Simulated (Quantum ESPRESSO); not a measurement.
A calculation with Quantum ESPRESSO 7.5 of NbRu3 (native input, structure typed inline):

The input pw.in:

```
&CONTROL
  calculation = 'scf'
  prefix = 'pwscf'
  outdir = './tmp'
  pseudo_dir = './pseudo'
  tprnfor = .true.
  tstress = .true.
  disk_io = 'low'
/
&SYSTEM
  ibrav = 0
  nat = 4
  ntyp = 2
  ecutwfc = 60
  ecutrho = 440
  nbnd = 41
  occupations = 'smearing'
  smearing = 'fd'
  degauss = 0.00367493
/
&ELECTRONS
  conv_thr = 8d-10
  electron_maxstep = 120
  mixing_beta = 0.5
/
ATOMIC_SPECIES
Ru   101.0700 Ru_ONCV_PBE-1.0.oncvpsp.upf
Nb    92.9064 Nb.pbe-spn-kjpaw_psl.0.3.0.UPF
CELL_PARAMETERS angstrom
   3.8851109900    0.0000000000    0.0000000000
   0.0000000000    3.8851109900    0.0000000000
   0.0000000000    0.0000000000    3.8851109900
ATOMIC_POSITIONS crystal
Ru     0.5000000000    0.0000000000    0.5000000000
Ru     0.5000000000    0.5000000000    0.0000000000
Ru     0.0000000000    0.5000000000    0.5000000000
Nb     0.0000000000    0.0000000000    0.0000000000
K_POINTS automatic
7 7 7 0 0 0
```

The input pp_density.in:

```
&INPUTPP
  prefix = 'pwscf'
  outdir = './tmp'
  filplot = 'density.dat'
  plot_num = 0
/
&PLOT
  nfile = 1
  filepp(1) = 'density.dat'
  iflag = 3
  output_format = 6
  fileout = 'density.cube'
/
```

pp_potential.in

```
&INPUTPP
  prefix = 'pwscf'
  outdir = './tmp'
  filplot = 'potential.dat'
  plot_num = 11
/
&PLOT
  nfile = 1
  filepp(1) = 'potential.dat'
  iflag = 3
  output_format = 6
  fileout = 'potential.cube'
/
```

Potentials or basis: SSSP 1.3 efficiency PBE.

Run with:

```bash
$ OMP_NUM_THREADS=1 pw.x -in pw.in > pw.out
$ OMP_NUM_THREADS=1 pp.x -in pp_density.in > pp_density.out
$ OMP_NUM_THREADS=1 pp.x -in pp_potential.in > pp_potential.out
```

The cell comes from a database or a generator and needn't be the stable form of this composition.

Write the same calculation in another form: ASE script, structure from a P1 CIF.

As run:

run.py

```python
import numpy as np
from ase.calculators.espresso import Espresso, EspressoProfile
from ase.io import read

atoms = read('NbRu3.cif')

input_data = {
    'control': {'calculation': 'scf', 'prefix': 'pwscf', 'outdir': './tmp', 'tprnfor': True, 'tstress': True, 'disk_io': 'nowf'},
    'system': {'ecutwfc': 60.0, 'ecutrho': 440.0, 'nbnd': 41, 'occupations': 'smearing', 'smearing': 'fd', 'degauss': 0.00367493},
    'electrons': {'conv_thr': 8e-10, 'electron_maxstep': 120, 'mixing_beta': 0.5},
}
pseudopotentials = {'Nb': 'Nb.pbe-spn-kjpaw_psl.0.3.0.UPF', 'Ru': 'Ru_ONCV_PBE-1.0.oncvpsp.upf'}
profile = EspressoProfile(command='pw.x', pseudo_dir='pseudo')
dft = Espresso(profile=profile, input_data=input_data, pseudopotentials=pseudopotentials, kpts=(7, 7, 7), koffset=(0, 0, 0))
atoms.calc = dft

print(f'energy {atoms.get_potential_energy():.8f} eV')
print('forces (eV/A)')
print(np.round(atoms.get_forces(), 6))
print('stress (eV/A^3, Voigt)')
print(np.round(atoms.get_stress(), 8))
print(f'Fermi level {dft.get_fermi_level():.4f} eV')
```

File NbRu3.cif:

```cif
data_NbRu3
_cell_length_a 3.88511099
_cell_length_b 3.88511099
_cell_length_c 3.88511099
_cell_angle_alpha 90.00000000
_cell_angle_beta 90.00000000
_cell_angle_gamma 90.00000000
_space_group_name_H-M_alt 'P1'
_space_group_name_Hall 'P 1'
_space_group_IT_number 1
loop_
_space_group_symop_operation_xyz
'x,y,z'
loop_
_atom_site_label
_atom_site_type_symbol
_atom_site_symmetry_multiplicity
_atom_site_Wyckoff_symbol
_atom_site_fract_x
_atom_site_fract_y
_atom_site_fract_z
_atom_site_occupancy
Ru1 Ru 1 a 0.5000000000 0.0000000000 0.5000000000 1
Ru2 Ru 1 a 0.5000000000 0.5000000000 0.0000000000 1
Ru3 Ru 1 a 0.0000000000 0.5000000000 0.5000000000 1
Nb1 Nb 1 a 0.0000000000 0.0000000000 0.0000000000 1
```

Potentials or basis: SSSP 1.3 efficiency PBE.

Run with:

```sh
$ OMP_NUM_THREADS=1 python run.py
```

Both were run:

|  | native input, structure typed inline | ASE script, structure from a P1 CIF |
| --- | --- | --- |
| Pressure | 1.7 GPa | 1.7 GPa |
| Band gap on the k mesh | none (metal or under the smearing width) | none (metal or under the smearing width) |

Keys that steer only the numerical path or the files written may differ.

Time and hardware: of two timed runs behind this (PBE single point; inputs of 4 atoms), the shorter took 45 s of wall time and the longer 46 s, on one thread of Arm Neoverse V2. The hosts were shared with other jobs, which can slow a run.
